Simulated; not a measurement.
# La2O3, space group P-62m: a point defect in a supercell

With the DFT code, driven from Python.

At the Python prompt:
```pycon
>>> from dataclasses import dataclass
>>> import dft as az
>>> import numpy as np
>>> @dataclass(frozen=True)
... class Options:
...     mesh: tuple[int, ...] = (3, 3, 2)
...     cutoff_ev: int = 450
...     occupations: str = "gaussian"
...     sigma: float = 0.05
...
>>> settings = Options()
>>> vectors = np.array([
...     [6.26678, 0.0, 0.0],
...     [-3.13339, 5.427191, 0.0],
...     [0.0, 0.0, 3.299766],
... ])
>>> cell = (
...     az.Lattice.of(vectors)
...     .atom("La", (1 / 3, 2 / 3, 0.5))
...     .atom("La", (2 / 3, 1 / 3, 0.5))
...     .atom("O", (0.491986, 0.491986, 0.0))
...     .atom("O", (0.0, 0.508014, 0.0))
...     .atom("O", (0.508014, 0.0, 0.0))
... )
>>> host = cell.supercell(2, 1, 2)
>>> defective = host.interstitial("Li", at=(0.0, 0.0, 0.5))
>>> def with_settings(structure):
...     return (
...         structure.calculation()
...         .pseudopotentials("paw")
...         .kpoints(*settings.mesh)
...         .functional(az.Functional.PBESOL)
...         .basis(settings.cutoff_ev)
...         .occupations(settings.occupations, width=settings.sigma)
...         .band_table()
...     )
...
>>> # the dielectric constant is a typed guess; take it from a response run in earnest
>>> perfect = with_settings(host).run(threads=1).report
>>> base = with_settings(defective)
>>> base = base.charge(1)
>>> base = base.charged_corrections(epsilon=12.0)
>>> base = base.relax(force_tolerance=0.03, max_steps=40)
>>> out = base.run(threads=1)
>>> summary = out.report
>>> summary["kpoints_frac"][:4]
[[0.0, 0.0, 0.0], [0.0, 0.0, -0.5], [0.0, 0.3333333333333333, 0.0], [0.0, 0.3333333333333333, -0.5]]
>>> n_host, n_defect = len(perfect["lattice"]["sites"]), len(summary["lattice"]["sites"])
>>> print(f"perfect cell: {n_host} atoms, F = {perfect['free_energy_ev']:.4f} eV")
perfect cell: 20 atoms, F = -56053.8705 eV
>>> print(f"defect cell:  {n_defect} atoms, F = {summary['free_energy_ev']:.4f} eV")
defect cell:  21 atoms, F = -56264.0626 eV
>>> # chemical potentials are still to be added to this difference
>>> print(f"difference {summary['free_energy_ev'] - perfect['free_energy_ev']:.4f} eV (no chemical potentials)")
difference -210.1921 eV (no chemical potentials)
>>> print(f"point-charge correction {out.charged_corrections().monopole_ev:.3f} eV at charge {1:+d}")
point-charge correction 0.199 eV at charge +1
>>> for site in out.lattice.sites:
...     print(f"{site.symbol:2s}", " ".join(f"{v:8.4f}" for v in site.position_ang))
...
La   0.0361   3.6404   1.6499
La   3.1681   1.8276   1.6499
O    1.5106   2.6260   0.0182
O   -1.5835   2.7426   0.0363
O    3.0797  -0.0043   0.0130
La  -0.0178   3.6102   4.9496
La   3.1195   1.7996   4.9496
O    1.5106   2.6260   3.2816
O   -1.5835   2.7426   3.2635
O    3.0797  -0.0043   3.2867
La   6.2334   3.5973   1.6499
La   9.3628   1.7889   1.6499
O    7.8640   2.7579   0.0130
O    4.6912   2.7290  -0.0098
O    9.5040   0.0048   0.0182
La   6.2819   3.6254   4.9496
La   9.4159   1.8205   4.9496
O    7.8640   2.7579   3.2867
O    4.6912   2.7290   3.3096
O    9.5040   0.0048   3.2816
Li   0.0027  -0.0047   1.6499
>>> pull = np.linalg.norm(summary["forces_ev_ang"], axis=1)
>>> for atom in np.argsort(-pull)[:5]:
...     print(f"force on {out.lattice.sites[atom].symbol}{atom}: {pull[atom]:.3f} eV/A")
...
force on O8: 0.029 eV/A
force on O3: 0.029 eV/A
force on O14: 0.026 eV/A
force on O19: 0.026 eV/A
force on O2: 0.026 eV/A
```

Reading the output:
- Absolute energies stand on the zero of these potentials, so only differences at equal settings mean something. A total without «per atom» is that of the whole cell that was run.
- The relaxation stopped at 0.025 eV/Å, so the energy gained is a lower bound and displacements are uncertain.
- The difference holds no chemical potentials.
- In a crystal with a gap the Fermi level's place inside it depends on smearing and mesh.
- This cell is a computed structure, which may not be the phase found in nature.
- The supercell is small, so the defect meets its images and the energies aren't those of an isolated defect; a partly filled defect level may also lower its energy by spin or distortion. For a charged cell the difference holds no correction, alignment or term for the electrons' reservoir.
- Timing: 6.9 min on 1 thread of Arm Neoverse V1, with other jobs on the host, peak memory 0.98 GiB.
